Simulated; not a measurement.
LiBr (P6_3mc) from a database structure, relaxed with r2SCAN. The symmetry is P6_3mc (No. 186, hexagonal); a = 4.157 Å, c = 6.689 Å in the conventional setting, 25.03 Å³ an atom. Around Li lie 4 Br at 2.53–2.54 Å; around Br lie 4 Li at 2.53–2.54 Å.

```cif
data_structure
_symmetry_space_group_name_H-M 'P6_3mc'
_symmetry_Int_Tables_number 186
_cell_length_a 4.1569
_cell_length_b 4.1569
_cell_length_c 6.6892
_cell_angle_alpha 90.000
_cell_angle_beta 90.000
_cell_angle_gamma 120.000
_cell_volume 100.10
loop_
_atom_site_label
_atom_site_type_symbol
_atom_site_symmetry_multiplicity
_atom_site_Wyckoff_symbol
_atom_site_fract_x
_atom_site_fract_y
_atom_site_fract_z
_atom_site_occupancy
Li1 Li 2 b 0.66667 0.33333 0.87719 1
Br1 Br 2 b 0.66667 0.33333 0.49780 1
```

3 runs of a PAW code on this cell differ in the functional (and in the settings that go with it). Levels are in eV from each run's valence top; v1 is the last filled band, c1 the first empty one.

Run A, mean stress +0.1 GPa (compression positive):

| point | v4 | v3 | v2 | v1 | c1 | c2 |
| --- | --- | --- | --- | --- | --- | --- |
| Γ | -0.43 | -0.06 | -0.06 | 0.00 | 6.15 | 8.16 |
| M | -1.33 | -1.02 | -0.67 | -0.38 | 8.03 | 8.08 |
| K | -1.40 | -1.09 | -0.96 | -0.96 | 7.84 | 9.90 |
| A | -0.25 | -0.25 | -0.25 | -0.25 | 7.51 | 7.51 |
| L | -0.72 | -0.72 | -0.67 | -0.67 | 7.53 | 7.53 |
| H | -1.55 | -1.55 | -0.48 | -0.48 | 8.76 | 8.76 |

Run B, mean stress -1.7 GPa (compression positive):

| point | v4 | v3 | v2 | v1 | c1 | c2 |
| --- | --- | --- | --- | --- | --- | --- |
| Γ | -0.41 | -0.06 | -0.06 | 0.00 | 4.60 | 6.63 |
| M | -1.27 | -0.98 | -0.66 | -0.37 | 6.54 | 6.60 |
| K | -1.35 | -1.05 | -0.92 | -0.92 | 6.39 | 8.38 |
| A | -0.24 | -0.24 | -0.24 | -0.24 | 5.95 | 5.95 |
| L | -0.69 | -0.69 | -0.65 | -0.65 | 6.04 | 6.04 |
| H | -1.52 | -1.52 | -0.46 | -0.46 | 7.22 | 7.22 |

Run C, mean stress +0.1 GPa (compression positive):

| point | v4 | v3 | v2 | v1 | c1 | c2 |
| --- | --- | --- | --- | --- | --- | --- |
| Γ | -0.44 | -0.06 | -0.06 | 0.00 | 6.85 | 8.88 |
| M | -1.36 | -1.03 | -0.68 | -0.39 | 8.75 | 8.80 |
| K | -1.42 | -1.11 | -0.98 | -0.98 | 8.56 | 10.63 |
| A | -0.26 | -0.26 | -0.26 | -0.26 | 8.22 | 8.22 |
| L | -0.73 | -0.73 | -0.68 | -0.68 | 8.25 | 8.25 |
| H | -1.59 | -1.59 | -0.49 | -0.49 | 9.49 | 9.49 |

Task: Match the runs to LDA, HSE06, PBE0.

Result: A is HSE06, B is LDA, C is PBE0. In order of the gap: LDA 4.60, HSE06 6.15, PBE0 6.85 eV.

Calculated for a static, non-magnetic cell.

The runs are scalar-relativistic, without spin-orbit coupling.

The program warns that its thresholds are loose for a hybrid's stress.

The meshes of the hybrids are coarse, so their gaps aren't converged to the digits shown.

Wall times with 4 atoms in the input: PBE relaxation, 8.1 s; LDA single point, 10 s; PBE band structure, 14 s; r2SCAN relaxation, 23 s; PBE0 single point, 2.7 min; HSE06 single point, 2.7 min. They ran on 2 threads of Arm Neoverse N1. Launch command: `dft run input.yaml --threads 2 --pin off --max-ram 2211MiB --backend cpu --events-out ev --progress --plain --runs-dir out`. Each time covers all that its run computed. The hosts were shared, and the program was a development build.
